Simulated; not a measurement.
# Fe2O3 (Hematite) (P-1): single point with PBE

Aim: the single point of Fe2O3 (Hematite) with PBE.

Everything below comes from runs of the program. Logs are shortened: lines on timing, memory, paths and dates and some standing lists are left out, and cuts for length are marked.

## 1. The cell of the first run

The typed cell holds 10 atoms: a = 5.448 Å, b = 5.421 Å, c = 5.435 Å, α = 54.78°, β = 55.67°, γ = 55.23°.

## 2. Single point, PBE, collinear spin, ferromagnetic start (strained by +2 %)

Contents of input.yaml:

```yaml
crystal:
  lattice:
    - [2.5335434533, 1.4795353281, 4.5906666667]
    - [-2.5044565467, 1.4291553281, 4.5906666667]
    - [-0.0290869066, -2.9086906562, 4.5906666667]
  atoms:
    - { symbol: Fe, position: [0.3553, 0.3553, 0.3553], spin: 3.0 }
    - { symbol: Fe, position: [0.1447, 0.1447, 0.1447], spin: 3.0 }
    - { symbol: Fe, position: [0.6447, 0.6447, 0.6447], spin: 3.0 }
    - { symbol: Fe, position: [0.8553, 0.8553, 0.8553], spin: 3.0 }
    - { symbol: O, position: [0.5559, 0.25, 0.9441] }
    - { symbol: O, position: [0.25, 0.9441, 0.5559] }
    - { symbol: O, position: [0.9441, 0.5559, 0.25] }
    - { symbol: O, position: [0.4441, 0.75, 0.0559] }
    - { symbol: O, position: [0.75, 0.0559, 0.4441] }
    - { symbol: O, position: [0.0559, 0.4441, 0.75] }
hamiltonian:
  xc: pbe
  pseudopotentials: { kind: paw }
magnetization:
  spin_polarized: true
kpoints:
  mp_grid: { grid: [5, 5, 5] }
scf:
  occupations: { method: fermi_dirac, width: 0.05 }
output:
  forces: true
  stress: true
  eigenvalues: true
```

Potentials or basis: built-in PAW.

Command:

```console
dft run input.yaml --threads 4 --pin off --max-ram 11264MiB --backend cpu --events-out ev --progress --plain --runs-dir out
```

The program printed:

```text
Warning: RAYON_NUM_THREADS=4 ignored (pool sized by the plan → 4); use --threads N
Engine: dft, x86_64-unknown-linux-gnu
Pseudopotentials: kind: paw
Pseudopotential: Fe, paw, valence charge 16, recommended cutoff 420 eV (normal), Fe.paw
Pseudopotential: O, paw, valence charge 6, recommended cutoff 420 eV (normal), O.paw
Functional definition: PBE
  parameter kappa = 0.804
  parameter beta = 0.06672455060314922
  exchange = pbe_x(kappa = kappa, mu = beta*pi^2/3)
  correlation = pbe_c(beta = beta)
Crystal: 10 atoms, lattice volume = 100.897 Å³
Basis set: ecut = 420 eV, 1963 PW (Γ), exchange–correlation on 80×80×80 points (8 copies of the dense FFT grid, shifted against one another)
Bands: 68, of which v1, the nominal top of the filled ones, is band 50 counted from 1 (49 counted from 0)
Symmetry: 2 space group operations
Space group: P-1 (ITA 2), of the structure as read, at distance tolerance 4.7e-5 Å
Magnetic group: BNS 2.4 (UNI 4), of the structure as read, at distance tolerance 4.7e-5 Å
k-points: 63 of 125
Non-local potential: Fe, projectors of the file, l = 0: 3, l = 1: 2, l = 2: 3, l = 3: 1
Non-local potential: O, projectors of the file, l = 0: 2, l = 1: 2, l = 2: 1
PAW form: soft (Blöchl's): semilocal exchange-correlation on the pseudo side does not see the compensation charge
PAW one-centre angular grid: Fe, 590 points (default); XC on 64 Gauss nodes
PAW one-centre angular grid: O, 110 points (default); XC on 64 Gauss nodes
Initial density: superposition of atomic densities (chi_scale 0.1, normalization cell, long waves kept (reshape's long-wave potential 0.00 eV rms))
Starting moments: Σ|m| = 12 μB on 4 of 10 sites
[... 42 lines left out ...]
Free energy (F): -21322.570659 eV
Harris-Foulkes:  -21322.570659 eV  (|F-HF|=1.58e-8)
Internal energy: -21322.470028 eV  (E = F + TS)
E sigma→0 (E₀):  -21322.520344 eV
Entropy (-TS):   -0.100630 eV (-10.063 meV/atom)
Fermi energy:    11.534859 eV
--- Per-component energies (eV) ---
  E_band       = -1296.504088
  E_kinetic    = 2402.066197
  E_local      = -12146.778282  (includes V_loc(G=0)·N_el)
  E_nonlocal   = 1185.801217
  E_hartree    = 4909.161507
  E_xc         = -900.375026
  E_vxc        = -1153.688019  (∫ρ·V_xc dr)
  E_paw        = -6412.002044  (= ΣΔE_a)
  E_vpaw       = -1402.249154  (= ΣTr[D̂ρ^β])
  E_aug_tail   = 0.018293  (compensation charges beyond the density's cutoff)
  E_ewald      = -10360.361891
  E_smearing   = -0.100630  (= −TS)
  E_closure    = 0.000000  (closes the sum)
  Σ components = -21322.570659   (vs F -21322.570659, Δ=0.00e0)
--- Forces (eV/Å), atoms counted from 1 ---
  atom   1  Fe    -0.04628362    -0.04484774    -0.85542858
  atom   2  Fe     0.05137057    -0.04578895     0.85571119
  atom   3  Fe     0.04628362     0.04484774     0.85542858
  atom   4  Fe    -0.05137057     0.04578895    -0.85571119
  atom   5  O      0.06152314     0.13381744    -0.01646413
  atom   6  O      0.06840797    -0.08273378    -0.01536936
  atom   7  O     -0.12395654     0.03205694     0.03122272
  atom   8  O     -0.06152314    -0.13381744     0.01646413
  atom   9  O     -0.06840797     0.08273378     0.01536936
  atom  10  O      0.12395654    -0.03205694    -0.03122272
  max |Σ_I F_I| component: 6.94e-18 eV/Å
--- Stress (GPa, compression-positive) ---
       -3.389064      -1.043940       0.105271
       -1.043933      -3.394582      -0.013141
        0.105271      -0.013140      -3.842331
  P = ⅓ Tr σ = -3.5420 GPa (-35.420 kbar)
--- Band table (eV; the first three rows and the last of 126) ---
  k-point 0 ↑: bands = ["-78.4835", "-78.4808", "-78.4793", "-78.4770", "-44.5358", "-44.5290", "-44.5060", "-44.5058", "-44.5004", "-44.4992", "-44.4884", "-44.4874", "-44.4766", "-44.4715", "-44.4671", "-44.4625", "-8.6189", "-7.1049", "-7.0247", "-7.0156", "-7.0067", "-6.9846", "3.7741", "4.7356", "4.7463", "4.7719", "4.7780", "4.8464", "5.5107", "5.5500", "5.6837", "5.8073", "5.8473", "6.7128", "6.9852", "7.0011", "7.2691", "7.6679", "7.8001", "7.8649", "8.1518", "8.1760", "8.3817", "8.4571", "8.4824", "8.5391", "8.5458", "8.5860", "9.2600", "9.8443", "9.8472", "10.0856", "10.3857", "10.4260", "10.7973", "10.8524", "11.6895", "11.7310", "12.2304", "12.2921", "15.2797", "19.2660", "21.3788", "21.8960", "22.5364", "22.6029", "22.6656", "23.0968"]
  k-point 1 ↑: bands = ["-78.4830", "-78.4806", "-78.4795", "-78.4774", "-44.5352", "-44.5293", "-44.5072", "-44.5058", "-44.4993", "-44.4981", "-44.4900", "-44.4869", "-44.4742", "-44.4731", "-44.4668", "-44.4639", "-8.4712", "-7.2055", "-7.0608", "-7.0464", "-7.0239", "-6.9912", "3.8972", "4.5637", "4.6212", "4.8055", "4.8340", "4.8843", "5.5091", "5.5603", "5.6269", "5.9305", "5.9618", "6.5085", "6.8241", "7.2898", "7.3354", "7.6544", "7.7493", "7.9406", "8.1220", "8.2011", "8.3713", "8.3978", "8.5220", "8.5807", "8.6585", "8.8562", "9.1797", "9.6105", "9.6612", "9.8929", "10.4324", "10.5126", "10.9072", "11.0385", "11.6380", "11.6850", "11.9929", "12.0594", "16.0293", "19.8630", "20.8084", "21.0752", "21.5307", "21.9728", "22.9568", "23.1080"]
  k-point 2 ↑: bands = ["-78.4820", "-78.4808", "-78.4794", "-78.4784", "-44.5332", "-44.5306", "-44.5087", "-44.5066", "-44.4980", "-44.4967", "-44.4900", "-44.4861", "-44.4759", "-44.4720", "-44.4667", "-44.4654", "-8.0789", "-7.5885", "-7.0822", "-7.0783", "-7.0378", "-7.0058", "4.0601", "4.3090", "4.6811", "4.7605", "4.9588", "5.1484", "5.3580", "5.5493", "5.6582", "5.8108", "6.3650", "6.4552", "6.7939", "6.8636", "7.2083", "7.3395", "7.8408", "7.8844", "8.0667", "8.0899", "8.6217", "8.7098", "8.7863", "8.8778", "8.9685", "9.0602", "9.1413", "9.1718", "9.3446", "9.6379", "10.7139", "10.7630", "11.1214", "11.2447", "11.3295", "11.4658", "11.5847", "11.7820", "17.6457", "19.3640", "20.2726", "20.4235", "21.2540", "21.9017", "23.0297", "23.3006"]
  k-point 62 ↓: bands = ["-74.7302", "-74.7298", "-74.7270", "-74.7267", "-40.8964", "-40.8886", "-40.8640", "-40.8581", "-40.8538", "-40.8444", "-40.8382", "-40.8325", "-40.7963", "-40.7924", "-40.7696", "-40.7674", "-7.5473", "-7.3822", "-6.8788", "-6.7362", "-6.7031", "-6.6073", "4.7653", "4.9234", "5.3971", "5.7288", "5.8564", "6.2216", "6.3161", "6.3894", "6.8095", "7.1243", "7.2731", "7.4577", "7.6679", "7.7098", "8.1403", "8.5849", "8.7809", "8.8771", "11.1034", "11.2552", "11.4638", "11.7834", "11.8318", "11.9331", "11.9837", "12.0011", "12.0260", "12.0609", "12.2690", "12.3121", "13.1663", "13.2988", "13.4337", "13.4620", "13.7708", "13.8144", "14.0700", "14.1843", "19.0500", "19.7692", "20.6498", "21.0968", "21.7977", "23.5465", "23.6429", "23.7402"]
```

Wall time 37 s (4 threads of AMD EPYC 9R45 (Zen 5), shared host); peak memory 2.6 GiB.

Results:

```yaml
Free_energy: -21322.5707 eV
Pressure: -3.5 GPa
Largest_force: 0.858 eV/Å
Band_gap_on_the_k_mesh: none (metal or under the smearing width)
Net_moment: 14.26 μB per cell
Absolute_moment: 14.27 μB per cell
Site_moments: Fe +2.95; O +0.18, +0.17 μB
```

Forces on the atoms (eV/Å):
```
Fe  -0.046 -0.045 -0.855
Fe   0.051 -0.046  0.856
Fe   0.046  0.045  0.855
Fe  -0.051  0.046 -0.856
O    0.062  0.134 -0.016
O    0.068 -0.083 -0.015
O   -0.124  0.032  0.031
O   -0.062 -0.134  0.016
O   -0.068  0.083  0.015
O    0.124 -0.032 -0.031
```

Stress tensor (GPa, compression positive):
```
-3.39 -1.04  0.11
-1.04 -3.39 -0.01
 0.11 -0.01 -3.84
```

Levels at points of the mesh, in eV from the Fermi level:
Spin up:
```csv
k point,band 55,band 56,band 57,band 58,band 59,band 60
"(0.00, 0.00, 0.00)",-0.74,-0.68,0.15,0.20,0.70,0.76
```
Spin down:
| k point | band 41 | band 42 | band 43 | band 44 | band 45 | band 46 |
| --- | --- | --- | --- | --- | --- | --- |
| (0.00, 0.00, 0.00) | -0.23 | -0.23 | -0.19 | 0.07 | 0.10 | 0.11 |

Caveat: the magnetic or orbital state may not be the lowest; the pressure holds a Pulay correction of +0.7 GPa for the finite cutoff; semilocal functionals often make such compounds metallic where correlation or magnetic order opens a gap, which also shifts bond lengths; only a ferromagnetic start was run, and an antiferromagnetic order may lie lower in energy.
